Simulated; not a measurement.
Level of theory: DFT PBE, scalar-relativistic, plane waves, PAW. All cells share a 420 eV cutoff and Γ-centred k meshes spaced about 0.3 Å⁻¹ or finer (0.25 for metals, 2π included). Collinear spin in cells that started with moments and kept them past the coarse steps, no spin elsewhere.

All energies are static (0 K, no zero-point motion). All come from trial cells, and lower structures may exist.

Task: These unrelaxed guesses for GaCo are each relaxed within their symmetry. Order them by the energy at which they end, lowest first.
A.

```
Ga Co
1.0
     2.99111    0.00000    0.00000
    -1.49555    2.59038    0.00000
     0.00000    0.00000    4.71670
Ga Co
1 1
Direct
  0.33333 0.66667 0.00000
  0.66667 0.33333 0.50000
```

B.

```
Ga Co
1.0
     3.63818    0.00000    0.00000
    -1.81909    3.15076    0.00000
     0.00000    0.00000    4.81785
Ga Co
2 2
Direct
  0.33333 0.66667 0.25000
  0.66667 0.33333 0.75000
  0.00000 0.00000 0.00000
  0.00000 0.00000 0.50000
```

C.

```
Ga Co
1.0
     3.03509    0.00000    0.00000
     0.00000    3.03509    0.00000
     0.00000    0.00000    3.03509
Ga Co
1 1
Direct
  0.00000 0.00000 0.00000
  0.50000 0.50000 0.50000
```

Result: C (ends in Pm-3m, caesium chloride type, 0 meV/atom), A (ends in P-6m2, 116 meV/atom), B (ends in P6_3/mmc, nickel arsenide type, 0.31 eV/atom).

The magnetic state reached may not be the lowest. Cells relaxed within their symmetry can be saddle points. The Pm-3m cell has the structure into which a cell as deposited in COD relaxes. Some types were kept out of the candidates beforehand, so the set may lack a known form.

Time and hardware: 8 of the runs behind this (PBE cell relaxation; inputs of 2 to 4 atoms) took 12 s to 3 min of wall time each (median 50 s), on one thread of Arm Neoverse V1. Launch command: `dft run input.yaml --threads 1 --pin off --max-ram 2560MiB --backend cpu --events-out ev --progress --plain --runs-dir out`. The hosts were shared with other jobs. The program was a development build.
